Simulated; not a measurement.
The system is NiI2.

```
CELL_PARAMETERS angstrom
1.94600 1.12352 6.54467
-1.94600 1.12352 6.54467
0.00000 -2.24705 6.54467
ATOMIC_POSITIONS crystal
I 0.75000 0.75000 0.75000
I 0.25000 0.25000 0.25000
Ni 0.00000 0.00000 0.00000
```

Base run:

- Program: an electronic-structure code
- Functional: PBEsol
- Potentials or basis: all-electron LAPW, scalar-relativistic
- Cutoff: 224 eV
- Density cutoff: 895 eV
- Basis error allowed: 0.002 eV/atom
- k mesh: 8 × 8 × 8
- Occupations: fermi-dirac, width 0.05 eV
- Spin: collinear spin, ferromagnetic start
- Starting moments: [0.0, 0.0, 1.0] μB
- Hubbard terms: Ni d U = 6 eV

Its results: band gap on the k mesh 0.90 eV, indirect (least direct gap 1.26 eV); pressure -1.2 GPa; net moment 2.00 μB per cell; site moments I +0.18; Ni +1.51 μB; largest force 0.691 eV/Å.

After a change of settings the same cell gave: band gap on the k mesh 0.53 eV, indirect (least direct gap 0.92 eV); pressure -1.9 GPa; net moment 2.00 μB per cell; site moments I +0.22; Ni +1.41 μB; largest force 0.811 eV/Å. Which change was it?
A. potentials or basis from all-electron LAPW, scalar-relativistic to all-electron PAW datasets made for the crystal; hubbard terms from Ni d U = 6 eV to none
B. hubbard terms from Ni d U = 6 eV to none
C. k mesh from 8 × 8 × 8 to 6 × 6 × 6; hubbard terms from Ni d U = 6 eV to none
D. hubbard terms from Ni d U = 6 eV to Ni d U = 4 eV

D.

Caveats: the magnetic state may not be the lowest; U is the effective U less J, on atomic orbitals that reach past the spheres; spin-orbit coupling is left out, which moves the levels of the heavy elements.

Not every run made on this cell is shown here.

Time and hardware: 11 timed runs behind this (inputs of 3 atoms) needed 22 s to 1.7 min of wall time each (median 34 s), on 4 threads of AMD EPYC 7R43 (Zen 3) or Arm Neoverse V1. Among them: PBEsol band structure (5 runs), 22 to 34 s each; PBEsol single point, 38 s. Launch command: `dft run input.yaml --threads 4 --pin off --max-ram 12288MiB --backend cpu --events-out ev --progress --plain --runs-dir out`. This isn't a like-for-like benchmark. The hosts were shared with other jobs. The program was a development build.
